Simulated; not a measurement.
# How Rb$_{2}$Te stores the work of compression

All numbers below come from DFT PBE, scalar-relativistic, plane waves, PAW. Run with 420 eV cutoff, 6×6×6 k-mesh, Gaussian smearing of 0.02 eV, no spin polarisation.

Starting point, cell and atoms relaxed:

```
CELL_PARAMETERS angstrom
0.00000 4.30082 4.30082
4.30082 0.00000 4.30082
4.30082 4.30082 0.00000
ATOMIC_POSITIONS crystal
Rb 0.25000 0.25000 0.25000
Rb 0.75000 0.75000 0.75000
Te 0.00000 0.00000 0.00000
```

Cell and atoms were relaxed at each target pressure within the start's symmetry (Fm-3m), at zero temperature; other phases can be more stable under pressure. H = E + PV with P the target; E is the free energy at the smearing used, whose derivative the pressure is, per atom and counted from zero pressure. The mesh named is that at zero pressure; some other pressures ran on another.

Spin-orbit coupling is left out, which matters for the bands and energies of heavy elements.

```csv
P (GPa),V (Å³/atom),E − E0 (meV),H − H0 (meV)
0,53.035,0.0,0.0
2,46.579,35.6,617.0
5,41.283,146.3,1434.6
10,36.382,367.9,2638.8
20,31.035,848.9,4723.0
40,25.702,1806.6,8223.5
```

Q: Thermodynamics gives dH/dP = V along a relaxed path. Integrate V over P by the trapezoid rule and compare with the computed enthalpies.

A: With 1 eV/Å³ = 160.22 GPa, each step adds the mean volume times ΔP / 160.22:
| P (GPa) | ∫V dP (meV) | H − H0 (meV) | difference (meV) |
| --- | --- | --- | --- |
| 2 | 621.7 | 617.0 | 4.7 |
| 5 | 1444.3 | 1434.6 | 9.7 |
| 10 | 2656.2 | 2638.8 | 17.4 |
| 20 | 4760.1 | 4723.0 | 37.1 |
| 40 | 8301.4 | 8223.5 | 77.8 |

V(P) curves upward, so the trapezoid rule runs high; integrating a smooth curve through the same points puts that excess at about 74.5 meV at 40 GPa, against the 77.8 meV found. What is left comes from the shape of V(P) between points this far apart, and from the mesh, the smearing and the stress tolerance.

Q: At 40 GPa, how much of the enthalpy change is stored energy and how much is the PV term?

A: E rises by 1807 meV/atom and PV is 40 × 25.702 / 160.22 = 6417 meV/atom, so PV makes 78 % of ΔH. So between rival structures at high pressure a small difference in volume can outweigh the difference in energy: 1 % of this volume is worth 64.2 meV/atom at this pressure.

Q: What bulk modulus do the lowest pressures give?

A: From the pressures that the runs reached, 0.00 GPa (53.035 Å³) and 1.98 GPa (46.579 Å³), B = −ΔP/Δln V = 1.98 / 0.1298 = 15 GPa, a mean over that range. Where layers or molecules are held by dispersion forces, this functional describes the zero-pressure volume and B poorly.

Q: The gap is 1.886 eV at 0.00 GPa and 2.106 eV at 1.98 GPa. What pressure coefficient and volume deformation potential follow?

A: dE_g/dP = 111.2 meV/GPa, and a_V = dE_g/d ln V = −B dE_g/dP = -1.70 eV. If the edges move to other points of the zone within the range, this is a mean of two slopes. Gaps are Kohn–Sham gaps over the whole zone.

Time and hardware: 11 of the runs behind this (inputs of 3 atoms) needed 4.1 to 19 s of wall time each (median 7.5 s), on 1 to 4 threads of Arm Neoverse V1 (where recorded). For example: PBE cell relaxation, 4.1 s on 4 threads. Launch command of the longest: `dft run input.yaml --threads 1 --pin off --max-ram 1331MiB --backend cpu --events-out ev --progress --plain --runs-dir out`. Some hosts were shared, and the program was a development build.
